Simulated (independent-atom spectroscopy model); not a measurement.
Electron backscattering and penetration of RbHg₂

Material: RbHg₂, density 7.669 g/cm³ (from a DFT-relaxed cell). Monte Carlo simulation with 6000 electron tracks, free-atom Dirac elastic cross sections and the Joy-Luo stopping power; no straggling, secondaries or channelling.

Beam tilt 60° from the normal.

| beam (keV) | backscatter coefficient | mean exit energy / beam energy | depth holding 99 % of tracks (nm) | median deposition depth (nm) | radius holding 90 % of exits (nm) |
| --- | --- | --- | --- | --- | --- |
| 2 | 0.57 | 0.74 | 44 | 9.2 | 26 |
| 25 | 0.63 | 0.83 | 1700 | 440 | 910 |
| 30 | 0.63 | 0.84 | 2300 | 600 | 1200 |

Run: 1.2 s of CPU time on 1 thread of Intel(R) Xeon(R) Processor @ 2.60GHz (shared host), peak memory 0.87 GiB.
